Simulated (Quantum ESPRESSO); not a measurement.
Input of a Quantum ESPRESSO 7.5 run:

Contents of pw.in:

```
&CONTROL
  calculation = 'scf'
  prefix = 'pwscf'
  outdir = './tmp'
  pseudo_dir = './pseudo'
  tprnfor = .true.
  tstress = .true.
  disk_io = 'nowf'
/
&SYSTEM
  ibrav = 0
  nat = 2
  ntyp = 2
  ecutwfc = 55
  ecutrho = 440
  nbnd = 14
  occupations = 'smearing'
  smearing = 'fd'
  degauss = 0.00367493
/
&ELECTRONS
  conv_thr = 4d-10
  electron_maxstep = 120
  mixing_beta = 0.5
/
ATOMIC_SPECIES
Ti    47.8670 ti_pbe_v1.4.uspp.F.UPF
Si    28.0850 Si.pbe-n-rrkjus_psl.1.0.0.UPF
CELL_PARAMETERS angstrom
   1.8161780000   -2.1176240000    0.0000000000
   1.8161780000    2.1176240000    0.0000000000
   0.0000000000    0.0000000000    3.8039340000
ATOMIC_POSITIONS crystal
Ti     0.5000000000    0.5000000000    0.0000000000
Si     0.0000000000    0.0000000000    0.5000000000
K_POINTS automatic
10 10 7 0 0 0
```

Potentials or basis: SSSP 1.3 efficiency PBE.

Run with:

```console
$ OMP_NUM_THREADS=1 pw.x -in pw.in > pw.out
```

(1) What does it give for the pressure?

(2) Estimate the band gap on the k mesh.

Results:

(1) 0.1 GPa.

(2) none (metal or under the smearing width).

Cost: the PBE single point behind this (2 atoms in its input) took 32 s of wall time on one thread of Arm Neoverse V1. The host was shared with other jobs, which can slow a run.
